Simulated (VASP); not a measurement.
Runs of VASP 6.6.1 on MgPb2WO6. It takes space group Fm-3m (No. 225, cubic). The conventional cell has a = 8.085 Å, b = 8.085 Å, c = 8.085 Å, α = 90.00°, β = 90.00°, γ = 90.00°. Around Pb (site symmetry -43m) lie 12 O at 2.86 Å. Around W (site symmetry m-3m) lie 6 O at 1.95 Å. Mg (site symmetry m-3m) has 6 O at 2.09 Å as nearest neighbours. O (site symmetry 4mm) has 1 W at 1.95 Å and 1 Mg at 2.09 Å as nearest neighbours. The cell comes from a database or a generator and needn't be the stable form of this composition.

```csv
task,level,potentials or basis,U,smearing,other keys,gap on the mesh (eV),pressure (GPa),largest force (eV/Å)
single point,PBEsol,"VASP PAW PBE potentials, release 64 (Pb_d, W_sv, Mg, O)",-,gaussian 0.05 eV,-,(a),-8.0,0.57
single point,r2SCAN+rVV10,"VASP PAW PBE potentials, release 64 (Pb_d, W_sv, Mg, O)",-,gaussian 0.05 eV,-,2.75,-8.4,0.57
single point,vdW-DF-cx,"VASP PAW PBE potentials, release 64 (Pb_d, W_sv, Mg, O)",-,gaussian 0.1 eV,ISMEAR = 0; SIGMA = 0.1; NBANDS = 52,(c),-7.0,0.46
electron localisation function,revPBE+D4+U,"VASP PAW PBE potentials, release 54 (Pb_d, W_sv, Mg, O)",W d U = 3 eV,tetrahedron,-,2.75,(b),0.18
```

Alike in all rows: no spin polarisation; cell as given; k mesh 6 × 6 × 6; cutoff (eV) 520.

Question: Fill in the values left out.

Answer: (a) 2.40; (b) -3.8; (c) 2.44.

Caveats: the PAW data sets were made with another functional, which shifts forces and pressure a little; spin-orbit coupling is left out, which as a rule narrows the gap of such compounds by several tenths of an eV.

A k mesh can miss the band edges, and the runs leave out spin-orbit coupling on Pb, W.

Runs at the PBE level aren't shown here.

Run times: 4 timed runs behind this (inputs of 10 atoms) took 1.7 to 7.5 min of wall time each, on one MPI rank of Intel Xeon 6975P-C (Granite Rapids). Among them: PBEsol single point, 2.3 min; vdW-DF-cx single point, 3.6 min. Each time covers all that its run computed. The hosts were shared, so the times are rough.
